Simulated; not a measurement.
# LaTe3 (Cmcm): other levels of theory at one geometry

One table from this session's results is given with a row withheld; the runs are named, their logs left out.

Method: DFT at several levels, plane waves, PAW.

1 further run of the same task is left out (set aside as unsound or not needed).

### The system as given

Symmetry: Cmcm, No. 63, orthorhombic system. The conventional cell has a = 4.438 Å, b = 27.878 Å, c = 4.438 Å, α = 90.00°, β = 90.00°, γ = 90.00°. La (site symmetry m2m) is surrounded by 9 Te at 3.28 to 3.42 Å. Te (site symmetry m2m) is surrounded by 4 Te at 3.14 Å and 2 La at 3.42 Å. Around Te (site symmetry m2m) lie 5 La at 3.28 to 3.37 Å.

Coordinates:

```cif
data_structure
_symmetry_space_group_name_H-M 'Cmcm'
_symmetry_Int_Tables_number 63
_cell_length_a 4.4378
_cell_length_b 27.8779
_cell_length_c 4.4380
_cell_angle_alpha 90.000
_cell_angle_beta 90.000
_cell_angle_gamma 90.000
_cell_volume 549.05
loop_
_atom_site_label
_atom_site_type_symbol
_atom_site_symmetry_multiplicity
_atom_site_Wyckoff_symbol
_atom_site_fract_x
_atom_site_fract_y
_atom_site_fract_z
_atom_site_occupancy
La1 La 4 c 0.00000 0.82742 0.75000 1
Te1 Te 4 c 0.50000 0.57916 0.75000 1
Te2 Te 4 c 0.50000 0.92080 0.75000 1
Te3 Te 4 c 0.00000 0.70643 0.75000 1
```

An earlier run at PBE left this cell at 34.316 Å³/atom and 0.00 GPa (6×6×6 mesh), metallic.

Levels to run: PBE+SOC; r²SCAN; PBEsol; LDA. Hardware: 4 threads of AMD EPYC 7R43 (Zen 3), shared host.

Set-up of the first run:

input.yaml reads:

```yaml
crystal:
  lattice:
    - [2.2188766404, -13.938935429, 0.0]
    - [2.2188766404, 13.938935429, 0.0]
    - [0.0, 0.0, 4.4380074468]
  atoms:
    - { symbol: La, position: [0.1725799192, 0.8274200808, 0.75] }
    - { symbol: La, position: [0.8274200808, 0.1725799192, 0.25] }
    - { symbol: Te, position: [0.9208391858, 0.0791608142, 0.75] }
    - { symbol: Te, position: [0.0791608142, 0.9208391858, 0.25] }
    - { symbol: Te, position: [0.5792032751, 0.4207967249, 0.75] }
    - { symbol: Te, position: [0.4207967249, 0.5792032751, 0.25] }
    - { symbol: Te, position: [0.2935741301, 0.7064258699, 0.75] }
    - { symbol: Te, position: [0.7064258699, 0.2935741301, 0.25] }
basis:
  ecutwfc: 420
  ecutrho_ratio: 4
kpoints:
  mp_grid: { grid: [6, 6, 6] }
hamiltonian:
  xc: pbe
scf:
  occupations: { method: gaussian, width: 0.05 }
output:
  forces: true
  stress: true
  eigenvalues: true
  populations: true
  hubbard: { sites: [{ species: La, l: f }] }
  dos: { projected: true, de: 0.02 }
  write_density: true
  write_potential: true
  elf: true
  volumetric_format: npy
magnetization:
  noncollinear: true
  spin_orbit: true
```

On the command line:

```sh
> dft run input.yaml --threads 4 --pin off --max-ram 8192MiB --backend cpu --events-out ev --progress --plain --runs-dir out
```

Steps of the session up to this table: PBE+SOC; r²SCAN; PBEsol; LDA.

One table of the session follows, with a row left open; its other results are not shown here.

```
  level  pressure (GPa)
    PBE             0.0
    LDA               ?
 PBEsol            -2.4
PBE+SOC             0.2
 r²SCAN            -0.1
```

**Question.** Estimate the row for LDA.

**Answer.** pressure (GPa): -3.6. In the column «pressure (GPa)» it is the lowest.

The pressure runs from -3.6 GPa (LDA) to 0.2 GPa (PBE+SOC); a negative pressure means that level wants a smaller cell, a positive one a larger cell. Total energies of different levels have different zeros and can't be compared.

Wall times with 8 atoms in the input: LDA single point, 16 s; PBEsol single point, 16 s; r2SCAN single point, 38 s; PBE single point, 77 s; PBE single point with spin-orbit coupling, 4 min. They ran on 4 threads of AMD EPYC 7R43 (Zen 3). This isn't a like-for-like benchmark. The machines were shared, and the program was a development build.
